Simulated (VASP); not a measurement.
SrSi3Au:

```
Au Sr Si
1.0
    -2.21381    2.21381    4.95485
     2.21381   -2.21381    4.95485
     2.21381    2.21381   -4.95485
Au Sr Si
1 1 3
Direct
  0.63324 0.63324 0.00000
  0.99907 0.99907 0.00000
  0.75583 0.25583 0.50000
  0.25583 0.75583 0.50000
  0.37854 0.37854 0.00000
```

The cell is a database's computed one.

| Quantity | Value |
| --- | --- |
| Program | VASP 6.6.1 |
| Task | relaxation of cell and atoms |
| Functional | BLYP |
| Dispersion | D3(BJ) |
| Potentials or basis | VASP PAW PBE potentials, release 64 (Au, Sr_sv, Si) |
| Cutoff | 600 eV |
| k mesh | 9 × 9 × 9 |
| Occupations | fermi-dirac, width 0.05 eV |
| Spin | no spin polarisation |

At the start: pressure -1.0 GPa; volume 19.43 Å³/atom.

Task: Where does the relaxation end?

Result: Over 8 steps the energy falls by 2.2 meV/atom and the volume is 19.14 Å³/atom (-1.5 %); space group I4mm (No. 107, to 0.05 Å).

Step by step:
```
step  energy change (eV)  largest force (eV/Å)  pressure (GPa)  volume (Å³)
   1              0.0000                0.2252           -1.04        97.13
   2             -0.0071                0.1785            0.44        95.37
   3             -0.0072                0.1831            0.28        95.54
   4             -0.0096                0.0813            0.13        95.64
   5             -0.0103                0.0442            0.00        95.72
   6             -0.0108                0.0272           -0.02        95.74
   7             -0.0109                0.0294           -0.04        95.76
   8             -0.0110                0.0047            0.03        95.68
```

Final structure:
```
Au Sr Si
1.0
    -2.19427    2.19427    4.96792
     2.19427   -2.19427    4.96792
     2.19427    2.19427   -4.96792
Au Sr Si
1 1 3
Cartesian
  0.0000 0.0000 6.2563
  0.0000 0.0000 9.9333
  0.0000 2.1943 2.5554
  2.1943 0.0000 2.5554
  0.0000 0.0000 3.7628
```

Caveat: the PAW data sets were made with another functional, which shifts forces and pressure a little; pairwise dispersion overbinds metals, which lowers pressure and volume.

The BLYP+D3(BJ) cell relaxation behind this (5 atoms in its input) took 24 min (wall time) on one MPI rank of AMD EPYC 7R13 (Zen 3). The command was `mpirun -np 1 vasp_std > vasp.out`. The host was shared, so the time is rough.
